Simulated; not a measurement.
# ThNi2B2C

Computed with an electronic-structure code (plane waves, PAW, 420 eV cutoff): PBE, scalar-relativistic, collinear spin, Γ-centred 12×12×12 mesh, 0.05 eV Gaussian smearing. The datasets are the program's generated set soft_2.

```
B C Ni Th
1.0
    -1.84897    1.84897    5.07656
     1.84897   -1.84897    5.07656
     1.84897    1.84897   -5.07656
B C Ni Th
2 1 2 1
Direct
  0.14862 0.14862 0.00000
  0.85138 0.85138 0.00000
  0.00000 0.00000 0.00000
  0.75000 0.25000 0.50000
  0.25000 0.75000 0.50000
  0.50000 0.50000 0.00000
```

The chain of runs began from a structure of the Materials Project database, expanded in volume; all values here are this work's own. Such entries can be computed or ordered models and not known phases.

The geometry is fixed. Moments are started on Ni in several ways. Signs follow the order of those atoms.

The starts:
- parallel, continued from the relaxation
- no spin polarisation
- antiferromagnetic in the cell, signs +-
- small parallel moments

Task: Which start ends lowest, and how far above it lies the solution without spin polarisation?

Result: No start ends more than 0.5 meV/atom under the solution without spin polarisation, so no stable magnetic order is resolved.

```csv
start,largest typed moment (μB),ΔE (meV/atom),gap on the mesh (eV),P (GPa),final spin moments (μB)
"parallel, continued from the relaxation",0.05*,0.0,metal,0.0,none
no spin polarisation,0.00,0.0,metal,0.0,none
"antiferromagnetic in the cell, signs +-",0.80,0.0,metal,0.0,none
small parallel moments,0.50,0.0,metal,0.0,none
```

A star marks runs that didn't start from the typed moments alone: they went on from the state of an earlier run.

The moments vanished in all starts.

The cell was relaxed in the state without moments.

Only orders that fit these small cells were tried.

These numbers lack spin–orbit coupling.

The antiferromagnetic start at 0.80 μB and the parallel one at 0.50 μB both collapse to the same non-magnetic metal, so the zero energy differences reflect a single electronic solution and not a competition between magnetic orders. This fits the chemistry of the nickel borocarbides. The Ni 3d shell is largely filled and its states are broadened by Ni–Ni contact and by covalent mixing with boron s and p states, so the exchange energy gained by spin splitting probably doesn't repay the band-energy cost. Thorium, close to tetravalent, has an essentially empty 5f shell and brings no local moment, unlike the magnetic rare-earth members of the family, whose order comes from partly filled 4f shells. Semilocal functionals tend to overstate moments in weak itinerant magnets, which makes their absence here more credible. The result agrees with the known superconductivity of the compound without magnetic order, but it doesn't explain the pairing, which depends on the phonons and their coupling to the electrons at the Fermi level.

Run times: 5 of the runs behind this (inputs of 6 atoms) took 4.5 s to 2 min of wall time each (median 42 s), on 4 threads of Arm Neoverse V2. Of these: PBE single point (3 runs), 4.5 s to 2 min each; PBE fixed-volume relaxation, 42 s. Launch command: `dft run input.yaml --threads 4 --pin off --max-ram 6144MiB --backend cpu --events-out ev --progress --plain --runs-dir out`. The times give a sense of scale, and aren't a controlled comparison. The hosts were shared, and the program was a development build.
